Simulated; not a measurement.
## KNaCl2: axial (c/a) deformation path

The calculation used DFT PBE, scalar-relativistic, plane waves, PAW. Cutoff 420 eV, Γ-centred 9×9×9 k-points, Gaussian smearing of 0.05 eV. No spin polarisation. Energies are free energies at this smearing, counted from the undisturbed cell; pressure is positive in compression.

The starting cell (as given, not relaxed at this level; it stands at 1.1 GPa, and it needn't be the usual structure):

```
K Na Cl
1.0
     2.08632    1.20454    6.94949
    -2.08632    1.20454    6.94949
     0.00000   -2.40908    6.94949
K Na Cl
1 1 2
Cartesian
  0.0000 0.0000 10.4242
  0.0000 0.0000 0.0000
  0.0000 0.0000 15.4376
  0.0000 0.0000 5.4109
```

At fixed volume and fractional coordinates, lengths along (0.000, 0.000, 1.000) are scaled against those across it; ρ is that ratio over its starting value.

```tsv
ρ	ΔE (meV/atom)
0.850	20.2
0.920	5.6
0.960	1.2
1.000	0.0
1.100	11.9
1.200	46.2
```

(1) Predict the pressure (GPa) at each point.

## Answers

(1)
| ρ | pressure (GPa) |
| --- | --- |
| 0.850 | 1.0 |
| 0.920 | 1.1 |
| 0.960 | 1.1 |
| 1.000 | 1.1 |
| 1.100 | 0.9 |
| 1.200 | 0.6 |

Timing: 6 of the runs behind this (PBE single point; inputs of 4 atoms) took 7.1 to 8.2 s of wall time each (median 7.2 s), on one thread (processor not recorded). The program was a development build.
